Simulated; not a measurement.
A crystal relaxed with r2SCAN has space group C2/c (No. 15) and a = 10.085 Å, b = 4.984 Å, c = 10.206 Å, β = 115.7°.

```csv
atom,site,x,y,z
V,4e,0.0000,0.5344,0.7500
Xx,8f,0.7377,0.9527,0.5944
Xx,4a,0.0000,0.0000,0.5000
O,8f,0.3790,0.7668,0.2866
O,8f,0.9073,0.3316,0.6018
```

The r2SCAN gap is indirect, 1.16 eV (Γ–C (0.90 of the way from Γ) to Γ–C (0.26 of the way from Γ)), below the direct gap of 1.48 eV at Γ–C (0.50 of the way from Γ). With HSE06 the valence top lies at Γ–C (0.90 of the way from Γ) and the conduction bottom at Γ, 2.05 eV higher; the smallest vertical gap, at Γ–C (0.50 of the way from Γ), is 2.45 eV. With PBE the valence top lies at Γ–C (0.90 of the way from Γ) and the conduction bottom at Γ–C (0.30 of the way from Γ), 0.89 eV higher; the smallest vertical gap, at Γ–C (0.50 of the way from Γ), is 1.17 eV. Meshes: r2SCAN 6×6×4, HSE06 4×4×2, PBE 6×6×4. r2SCAN's ε∞ is a tensor with principal values 5.5, 5.5, 6.1.

Q: Which element is Xx?
A. Au
B. Ag
C. Cu
D. Li

A: B. Xx is Ag: VAg3O4 (C2/c) from a database structure. V has 4 O at 1.72–1.73 Å; Ag has 4 O at 2.16–2.53 Å; Ag has 4 O at 2.35–2.39 Å; O has 1 V at 1.73 Å and 3 Ag at 2.16–2.46 Å; O has 1 V at 1.72 Å and 3 Ag at 2.18–2.53 Å.

(Simulation; spin polarisation is off.)

The runs are scalar-relativistic, without spin-orbit coupling.

Where an edge lies off the special points, it is a point of the mesh or the k point where a search put PBE's edge or least direct gap, reused for the other functionals, whose own edges may lie a little apart; PBE's own value is read along its path and can be a few hundredths of an eV high.

The meshes of the hybrids are coarse, so their gaps aren't converged to the digits shown.

For a response run the program warns that the ground state's bands aren't all converged, so ε∞ carries an extra error.

Timing: 7 timed runs behind this (inputs of 16 atoms) needed 15 s to 6.6 min of wall time each (median 71 s), on one NVIDIA H100 GPU, with 2 threads of AMD EPYC 7R13 (Zen 3). Of these: PBE band structure, 15 s; r2SCAN single point, 27 s; r2SCAN relaxation, 44 s; PBE relaxation, 71 s; HSE06 single point, 3.7 min. This isn't a like-for-like benchmark. The hosts were shared, and the program was a development build.
